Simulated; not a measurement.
# Compressing CdAu₃: a fit and a missing row

CdAu₃, I4/mmm, a = 4.206 Å, c = 8.385 Å. The structure is a Materials Project entry; whether it is the stable form wasn't checked. The program: PBE, PAW, 420 eV, Γ-centred 14×14×14 mesh on 4 atoms, Gaussian smearing 0.10 eV; no spin polarisation. Shape and atoms are relaxed at each volume; pressure is positive in compression.

```
V (Å³/atom) P (GPa)
     16.320        ?
     16.877    14.49
     17.433     8.64
     17.990     3.88
     18.546    -0.01
     19.102    -3.18
     19.659    -5.75
     20.401    -8.42
```

Q: Take V0 = 18.546 Å³/atom, count pressures from its P0 = -0.01 GPa, fit the third-order Birch–Murnaghan form to the other rows, and predict the missing pressure.

A: With the Eulerian strain f = ½[(V0/V)^(2/3) − 1] and y = (P − P0)/[3f(1 + 2f)^(5/2)], the form is the line y = B0 + 1.5 B0 (B0′ − 4) f. Rows (f, y): 0.03244, 127.3; 0.02106, 123.5; 0.01025, 120.2; -0.00975, 113.8; -0.01905, 110.7; -0.03079, 106.7. Means f = 0.0006933, y = 117.03; Σ(Δf)² = 0.003004, ΣΔfΔy = 0.9720; the slope is their ratio. y = 116.8 + 323.6 f GPa, so B0 = 116.8 GPa and B0′ = 4 + 2 × (323.6)/(3 × 116.8) = 5.85. At V = 16.320, f = 0.04449, y = 131.20 and P = 21.66 GPa. The run gave 21.64 GPa, so the fit is 0.02 GPa too high, a small miss on the scale of the series.

Spin–orbit coupling is left out, which can shift energies with elements as heavy as these.

Wall times with 4 atoms in the input, where recorded: PBE fixed-volume relaxation (7 runs), 41 to 57 s each on one thread (processor not recorded); PBE cell relaxation, 47 s on 2 threads of AMD EPYC 9R45 (Zen 5). The times give a sense of scale, and aren't a controlled comparison. Some hosts were shared, so the times are rough. The program was a development build.
